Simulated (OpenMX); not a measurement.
## SiO2 under changes of volume

One of the cells (15.918 Å³/atom); the others are scaled copies at fixed shape and fractional positions:

```
Si O
1.0
     3.97557    2.29530    2.61654
    -3.97557    2.29530    2.61654
     0.00000   -4.59060    2.61654
Si O
3 6
Direct
  0.28433 0.50000 0.71567
  0.50000 0.71567 0.28433
  0.71567 0.28433 0.50000
  0.33352 0.66648 0.00000
  0.66648 0.00000 0.33352
  0.00000 0.33352 0.66648
  0.69051 0.50000 0.30949
  0.50000 0.30949 0.69051
  0.30949 0.69051 0.50000
```

The cell comes from a database or a generator and needn't be the stable form of this composition.

- Program: OpenMX 3.8.5
- Functional: LDA
- Potentials or basis: OpenMX 2013 LDA set, Si7.0-s2p2d1, O6.0-s2p2d1, fixed grid of 63 × 63 × 63 points
- k mesh: 5 × 5 × 5
- Occupations: fermi-dirac, width 0.05 eV
- Spin: no spin polarisation

```tsv
volume (Å³/atom)	energy over the lowest point (meV/atom)	gap on the mesh (eV)	largest force (eV/Å)
14.962	?	?	?
15.281	21.10	6.50	1.101
15.599	7.41	6.37	0.785
15.918	0.60	6.24	0.497
16.236	0.00	6.10	0.506
16.554	5.04	5.94	0.551
16.873	15.19	5.78	0.596
```

Question: What does the run at 14.962 Å³/atom give?

Answer: Energy over the lowest point 42.37 meV/atom; gap on the mesh 6.61 eV; largest force 1.445 eV/Å.

Worked out: A Birch-Murnaghan fit of order 3 (a polynomial in V^(-2/3)) to the other rows has its minimum at 16.11 Å³/atom with B0 = V·E''(V) = 149 GPa and B' = 4.1 at fixed shape and positions, which overstates the stiffness. It gives 42.46 meV/atom at 14.962 Å³/atom, against the run's 42.37. A parabola through the other rows of the gap, of slope -5.01 eV per unit of ln V there, extrapolates to 6.61 eV, against the run's 6.61.

Energies are extrapolated to zero smearing.

Caveats: an odd mesh through Γ misses points on the zone boundary, where band edges often lie; the basis of atomic orbitals isn't converged, which shifts pressures, moduli and gaps; forces of over 1 eV/Å show positions far from the minimum, so gaps and moduli don't describe the material at rest (some runs).

Cost: 7 timed runs behind this (LDA single point; inputs of 9 atoms) took 1.9 to 2.4 min of wall time each (median 2.2 min), on one thread of AMD EPYC 9R45 (Zen 5). Launch command: `openmx SiO2.dat -nt 1 > SiO2.std`. The hosts were shared, so the times are rough.
